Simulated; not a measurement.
# What moves the field gradients of TeH2O4?

Cell of run 1: a computed structure from the Materials Project (it need not be an observed phase).

Space group P2_1/c (No. 14); a = 5.8950, b = 4.8531, c = 5.2249 Å, β = 116.15°.

```
site  Wyckoff  site symmetry       x       y       z
  Te       2a             -1  0.0000  0.5000  0.5000
   H       4e              1  0.6084  0.2597  0.1980
  O7       4e              1  0.6634  0.3650  0.3760
 O11       4e              1  0.1107  0.1867  0.3585
```

One atom of each set is listed.

All runs are DFT with the program (plane waves and PAW, scalar-relativistic unless spin–orbit coupling is named, Γ-centred meshes, Fermi–Dirac smearing where given) in this cell.

Run 1: PBE, gradients read without the response of the cores, atoms as given; 420 eV, 4×4×5 k-points, smearing 0.02 eV.
Run 2: r2SCAN, gradients read without the response of the cores, atoms as given; 500 eV, 4×4×5 k-points, smearing 0.02 eV.
Run 3: PBE with spin–orbit coupling, gradients read without the response of the cores, atoms as given; 420 eV, 4×4×5 k-points, smearing 0.02 eV.

| run | Te V_zz (η) | O7 V_zz (η) | O11 V_zz (η) |
| --- | --- | --- | --- |
| 1 | -9.62 (0.26) | -14.19 (0.80) | 15.44 (0.54) |
| 2 | ? | ? | ? |
| 3 | -9.62 (0.26) | -14.21 (0.80) | 15.47 (0.54) |

V_zz in 10²¹ V/m²; 3 of the 4 sets of like atoms are followed.

(1) Estimate the row of run 2.

Answers

(1) Te: -10.03 (0.26); O7: -14.55 (0.80); O11: 15.69 (0.53). It lies nearest to run 1, from whose tensors on these sites it differs by 0.46 at most (largest principal value of the difference, on Te). Taken one at a time, the functional (r2SCAN with its higher cutoff) moves the tensors on these sites by up to 0.46 (largest principal value of the change, on Te), spin–orbit coupling by 0.03 (Te).

In runs 1, 3 the atoms aren't at the calculated equilibrium (largest force 0.60, 0.61 eV/Å). The cell isn't the equilibrium one in runs 1, 3 (calculated pressure 9, 9 GPa), and the entry's cell may itself be off.

Run times: 3 timed runs behind this (inputs of 14 atoms) took 14 s to 1.9 min of wall time each, on one thread of Intel Xeon Platinum 8488C (Sapphire Rapids). Launch command: `dft run input.yaml --threads 1 --pin off --max-ram 3072MiB --backend cpu --events-out ev --progress --plain --runs-dir out`. The hosts were shared, and the program was a development build.
